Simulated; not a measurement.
**Mg2Si: stiffness from a series of strains**

```
CELL_PARAMETERS angstrom
0.00000 3.19500 3.19500
3.19500 0.00000 3.19500
3.19500 3.19500 0.00000
ATOMIC_POSITIONS crystal
Mg 0.25000 0.25000 0.25000
Mg 0.75000 0.75000 0.75000
Si 0.00000 0.00000 0.00000
```

Atoms are numbered in the order listed.

Conventional cell: a = 6.390 Å, b = 6.390 Å, c = 6.390 Å, α = 90.00°, β = 90.00°, γ = 90.00°. Mg (atom 1) is surrounded by 4 Si at 2.77 Å. Si (atom 3) is surrounded by 8 Mg at 2.77 Å.

The cell is COD entry 9009039, as deposited and not checked against the literature; nothing was relaxed. It differs from other determinations.

These are results of DFT, PBEsol, all-electron LAPW, scalar-relativistic, not measurements.

The runs use a Γ-centred 9×9×9 k mesh, Fermi–Dirac smearing of 0.05 eV, basis error target 0.5 meV/atom, no spin polarisation.

The strain is applied along the Cartesian axes of the cell as listed (the other components stay zero). Fractional coordinates are held (clamped ions).

σ is the change of stress from the unstrained cell, whose pressure is -1.63 GPa (positive in compression); in σ tension is positive, so slopes are stress–strain coefficients at that pressure.

Only quantities that a quadratic follows smoothly over the whole series are listed; rougher ones are left out.

```tsv
εxx = εyy	σzz (GPa)	σxx (GPa)
-0.0300	-1.43	-4.40
-0.0200	-0.89	-2.81
-0.0100	-0.41	-1.34
0.0000	0.00	0.00
0.0200	0.69	2.34
0.0300	0.98	3.35
```

(1) Fit the series and read off the stiffness at zero strain.

(2) One run, at εxx = εyy = 0.0100, is withheld. Predict its row.

Answers

(1) Least-squares fits y = p0 + p1 x + p2 x² to the rows give σzz (GPa): p1 = 39.9, p2 = -260; σxx (GPa): p1 = 129, p2 = -590. So 2 C12 = 40 GPa and C11 + C12 = 129 GPa.

(2) The fits give 0.38, 1.23; the run gave 0.36, 1.23.

Timing: 7 timed runs behind this (inputs of 3 atoms) took 15 to 18 s of wall time each (median 16 s), on one thread of Arm Neoverse V1. Launch command: `dft run input.yaml --threads 1 --pin off --max-ram 6144MiB --backend cpu --events-out ev --progress --plain --runs-dir out`. The hosts were shared, so the times are rough. The program was a development build.
